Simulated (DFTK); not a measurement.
**BeTe in DFTK: convergence with cutoff**

The system is BeTe.

```
Te Be
1.0
     0.00000    2.77000    2.77000
     2.77000    0.00000    2.77000
     2.77000    2.77000    0.00000
Te Be
1 1
Direct
  0.75000 0.75000 0.75000
  0.00000 0.00000 0.00000
```

* Program: DFTK 0.8.2
* Task: convergence study
* Functional: r2SCAN
* Potentials or basis: cp2k.nc.sr.pbe.v0_1.semicore.gth (PBE, GTH)
* Cutoff: 463 eV
* k mesh: 4 × 4 × 4
* Occupations: fermi-dirac, width 0.15 eV
* Spin: no spin polarisation

These are the settings of the first run; the series varies cutoff, with any setting tied to it.

Hardware: 1 thread of Intel(R) Xeon(R) Platinum 8259CL CPU @ 2.50GHz (Skylake/Cascade Lake) (shared host).

| cutoff | energy less the tightest run, at zero smearing (meV/atom) | pressure (GPa) | gap on the mesh (eV) | SCF cycles |
| --- | --- | --- | --- | --- |
| 462.594 eV | 36448.52 | -175.00 | 2.157 | 10 |
| 598.65 eV | 27276.88 | -172.26 | 2.158 | 10 |
| 707.496 eV | 21469.67 | -164.26 | 2.144 | 11 |
| 925.187 eV | 12916.38 | -138.53 | 2.130 | 11 |
| 1115.67 eV | 8016.07 | -112.26 | 2.135 | 11 |
| 1306.15 eV | 4707.74 | -86.88 | 2.138 | 10 |
| 1578.26 eV | 1813.75 | -56.55 | 2.144 | 10 |
| 1904.8 eV | 0.00 | -31.11 | 2.141 | 10 |

Against the tightest run, the gap on the mesh stays within 0.01 eV from 1115.67 eV on. Not settled before the last step: the energy (to 1 meV/atom), the pressure (to 0.1 GPa). The tightest run that finished is the yardstick and may itself not be fully converged.

Caveat, for the tightest run too: the k mesh is coarse (spacing up to 0.49 Å⁻¹), so the values aren't converged; the pressure on the cell as given is tens of GPa; the potentials were made for another functional, which shifts forces and pressure; spin-orbit coupling is left out, which moves the levels of the heavy elements.

Run times: 8 timed runs behind this took 18 s to 2.3 min of wall time each (median 81 s), on one thread of Intel Xeon Platinum 8259CL (Skylake/Cascade Lake). Launch command: `julia --threads=1 run.jl`. The machines were shared, so the times are rough.
